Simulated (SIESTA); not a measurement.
# SnP under changes of volume

One of the cells (21.899 Å³/atom); the others are scaled copies at fixed shape and fractional positions:

```
Sn P
1.0
     0.00000    2.79774    2.79774
     2.79774    0.00000    2.79774
     2.79774    2.79774    0.00000
Sn P
1 1
Cartesian
  2.7977 2.7977 2.7977
  0.0000 0.0000 0.0000
```

The cell comes from a database or a generator and needn't be the stable form of this composition.

- Program: SIESTA 5.4.2
- Functional: PBE
- Potentials or basis: PseudoDojo 0.4 standard (PBE files)
- Basis: DZP (energy shift 0.002 Ry)
- Grid cutoff: 500 Ry
- Energy shift: 0.002 Ry
- k mesh: 8 × 8 × 8
- Occupations: fermi-dirac, width 0.05 eV
- Spin: no spin polarisation

```csv
volume (Å³/atom),energy over the lowest point (meV/atom),pressure (GPa)
20.181,55.19,9.1
20.611,33.90,6.9
21.040,18.18,4.9
21.899,?,?
22.328,0.00,0.0
22.758,1.58,-1.2
```

Problem. What does the run at 21.899 Å³/atom give?

Solution. Energy over the lowest point 1.92 meV/atom; pressure 1.5 GPa.

Worked out: A Birch-Murnaghan fit of order 3 (a polynomial in V^(-2/3)) to the other rows has its minimum at 22.34 Å³/atom with B0 = V·E''(V) = 69 GPa and B' = 5.4. It gives 1.88 meV/atom at 21.899 Å³/atom, against the run's 1.92, and -dE/dV = 1.4 GPa, against 1.5.

Energies are extrapolated to zero smearing.

Caveats: semicore shells carry a single zeta, which can move pressures by several GPa and volumes by a few percent; the basis of atomic orbitals isn't converged, which shifts pressures, moduli and gaps.

Cost: 6 timed runs behind this (PBE single point; inputs of 2 atoms) took 38 to 47 s of wall time each (median 43 s), on one thread of Arm Neoverse V1. Launch command of the longest: `siesta SnP.fdf > SnP.out 2>&1`. The hosts were shared with other jobs, which can slow a run.
